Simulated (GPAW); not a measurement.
Runs of GPAW 26.7.0 on BaH2. Symmetry: P6_3/mmc, No. 194, hexagonal system. Conventional cell: a = 4.462 Å, b = 4.462 Å, c = 6.055 Å, α = 90.00°, β = 90.00°, γ = 120.00°. Ba (site symmetry -6m2) is surrounded by 3 H at 2.58 Å. H (site symmetry -3m) has 6 Ba at 2.99 Å and 8 H at 2.99 to 3.03 Å as nearest neighbours. Around H (site symmetry -6m2) lie 3 Ba at 2.58 Å. The cell comes from a database or a generator and needn't be the stable form of this composition.

| task | level | potentials or basis | cell | k mesh | cutoff (eV) | smearing | response ecut | maxiter | response k mesh | response bands | kernels | gap on the mesh (eV) | pressure (GPa) |
| --- | --- | --- | --- | --- | --- | --- | --- | --- | --- | --- | --- | --- | --- |
| dielectric tensor | LDA | the program's PAW data sets (release 1.2.1) made for this functional, pw | as given | 6 × 6 × 4 | 450 | fermi-dirac 0.001 eV | 80 eV | 150 | 12 × 12 × 8 | 60 | ["RPA", "Bootstrap", "LR0.2"] | 1.34 | - |
| relaxation of cell and atoms | PBEsol | PAW data sets generated in the run's folder for this functional, pw | relaxed | 5 × 5 × 3 | 600 | fermi-dirac 0.05 eV | - | 150 | - | - | - | 2.11 | -0.1 |
| relaxation of cell and atoms | PBEsol | PAW data sets generated in the run's folder for this functional, pw | relaxed to 10 GPa | 5 × 5 × 3 | 600 | fermi-dirac 0.05 eV | - | 150 | - | - | - | 1.95 | 10.0 |
| single point | LDA | the program's PAW data sets (release 1.2.1) made for this functional, pw | as given | 6 × 6 × 4 | 450 | fermi-dirac 0.05 eV | - | 120 | - | - | - | 1.34 | -3.3 |
| relaxation of cell and atoms | PBEsol | PAW data sets generated in the run's folder for this functional, pw | relaxed to 30 GPa | 5 × 5 × 3 | 600 | fermi-dirac 0.05 eV | - | 150 | - | - | - | 1.12 | 30.0 |
| single point | TB-mBJ | GPAW PAW data sets for LDA (gpaw-data 1.2.1), pw | as given | 6 × 6 × 4 | 600 | fermi-dirac 0.05 eV | - | 150 | - | - | - | 3.02 | - |
| relaxation of cell and atoms | PBEsol | PAW data sets generated in the run's folder for this functional, pw | relaxed to 5 GPa | 5 × 5 × 3 | 600 | fermi-dirac 0.05 eV | - | 150 | - | - | - | (b) | 5.0 |
| relaxation of cell and atoms | PBEsol | PAW data sets generated in the run's folder for this functional, pw | relaxed to 2 GPa | 5 × 5 × 3 | 600 | fermi-dirac 0.05 eV | - | 150 | - | - | - | 2.24 | 2.0 |
| relaxation of cell and atoms | PBEsol | PAW data sets generated in the run's folder for this functional, pw | relaxed to 20 GPa | 5 × 5 × 3 | 600 | fermi-dirac 0.05 eV | - | 150 | - | - | - | (a) | 19.8 |

Alike in all rows: no spin polarisation.

Q: Estimate the missing entries.

A: (a) 1.48; (b) 2.26.

Caveats: spin-orbit coupling is left out, which moves the levels of the heavy elements; the real-space grid changes only in steps as the cell moves (some runs); an odd mesh through Γ misses points on the zone boundary, where band edges often lie (some runs); the long-wavelength limit can be off by a per cent or two (some runs); the cutoff is short for stress and forces, so pressures can be off by a GPa or more (some runs); a model potential gives levels but no total energy (some runs).

A k mesh can miss the band edges, and the runs leave out spin-orbit coupling on Ba.

Cost: 9 timed runs behind this (inputs of 6 atoms) took 12 s to 7.6 min of wall time each (median 5.5 min), on one thread of various Arm Neoverse and Intel Xeon processors. Among them: LDA single point, 12 s; TB-mBJ single point, 1.9 min; PBEsol cell relaxation (6 runs), 5.1 to 6 min each. This isn't a like-for-like benchmark. The hosts were shared with other jobs.
